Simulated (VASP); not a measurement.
Input of a VASP 6.6.1 run:

File run.py:

```python
from ase.calculators.vasp import Vasp
from ase.dft.bandgap import bandgap
from ase.io import read

atoms = read('HfS2.cif', primitive_cell=True, subtrans_included=False)
calc = Vasp(
    directory='calc',
    xc='pbe',
    pp='PBE',
    setups='minimal',
    prec='Accurate',
    encut=500,
    ediff=1e-06,
    ismear=0,
    sigma=0.02,
    lreal=False,
    lasph=True,
    nelm=100,
    algo='Fast',
    isif=2,
    lwave=False,
    lcharg=False,
    kpts=[8, 8, 5],
    gamma=True,
    nbands=15,
)
atoms.calc = calc

print('energy (eV):', atoms.get_potential_energy())
print('free energy (eV):', atoms.get_potential_energy(force_consistent=True))
print('forces (eV/A):')
print(atoms.get_forces())
print('stress (eV/A^3, Voigt):', atoms.get_stress())
print('Fermi level (eV):', calc.get_fermi_level())
gap, top, bottom = bandgap(calc)
print('band gap (eV):', gap, 'from (spin, k, band)', top, 'to', bottom)
```

Contents of HfS2.cif:

```cif
data_HfS2
_cell_length_a 3.63966418
_cell_length_b 3.63966418
_cell_length_c 6.05556247
_cell_angle_alpha 90.00000000
_cell_angle_beta 90.00000000
_cell_angle_gamma 120.00000000
_space_group_name_H-M_alt 'P-3m1'
_space_group_name_Hall '-P 3 2"'
_space_group_IT_number 164
loop_
_space_group_symop_operation_xyz
'x,y,z'
'-x,-y,-z'
'-y,x-y,z'
'y,-x+y,-z'
'-x+y,-x,z'
'x-y,x,-z'
'y,x,-z'
'-y,-x,z'
'x-y,-y,-z'
'-x+y,y,z'
'-x,-x+y,-z'
'x,x-y,z'
loop_
_atom_site_label
_atom_site_type_symbol
_atom_site_symmetry_multiplicity
_atom_site_Wyckoff_symbol
_atom_site_fract_x
_atom_site_fract_y
_atom_site_fract_z
_atom_site_occupancy
Hf1 Hf 1 a 0.0000000000 0.0000000000 0.0000000000 1
S1 S 2 d 0.3333333333 0.6666666667 0.2360479500 1
```

Potentials or basis: VASP PAW PBE potentials, release 64 (Hf, S).

Launch:

```bash
$ python run.py
```

(1) Estimate the largest force.

(2) Predict the band gap on the k mesh.

(3) What does it give for the pressure?

Results:

(1) 0.119 eV/Å.

(2) 1.20 eV, indirect (least direct gap 1.91 eV).

(3) 0.9 GPa.

Caveat: spin-orbit coupling is left out, which moves the levels of the heavy elements; an odd mesh through Γ misses points on the zone boundary, where band edges often lie; this functional lacks dispersion, which binds the layers, so the pressure and a relaxed spacing across them are unreliable.

The gap isn't set beside the measured one, since this odd mesh misses points on the zone boundary.

Run time: the PBE single point behind this (3 atoms in its input) took 54 s of wall time on one MPI rank of Intel Xeon Platinum 8488C (Sapphire Rapids). The host was shared, so the time is rough.
